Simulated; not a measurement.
Input and command of a plane-wave DFT calculation:

```yaml
crystal:
  lattice:
    - [3.9275759352, 0.0, 0.0]
    - [0.0, 3.9275759352, 0.0]
    - [0.0, 0.0, 3.9275759352]
  atoms:
    - { symbol: Ca, position: [0.0, 0.0, 0.0] }
    - { symbol: Cd, position: [0.5, 0.5, 0.5] }
basis:
  ecutwfc: 420
kpoints:
  mp_grid: { grid: [12, 12, 12] }
hamiltonian:
  xc: pbe
scf:
  occupations: { method: gaussian, width: 0.1 }
output:
  forces: true
  stress: true
  eigenvalues: true
  populations: true
```

```bash
dft run input.yaml --threads 1 --pin off --max-ram 1331MiB --backend cpu --events-out ev --progress --plain --runs-dir out
```

Processor: Arm Neoverse N1, 1 thread, on a host shared with other jobs.

Q: Estimate time, memory and problem size.

A: About 10 s on 1 thread of Arm Neoverse N1 (shared host), peak memory 0.36 GiB. It solves 19 bands at 84 k points (the mesh reduced by the symmetry that the task leaves, which can be less than the crystal's) with about 1213 plane waves, in 6 SCF iterations.
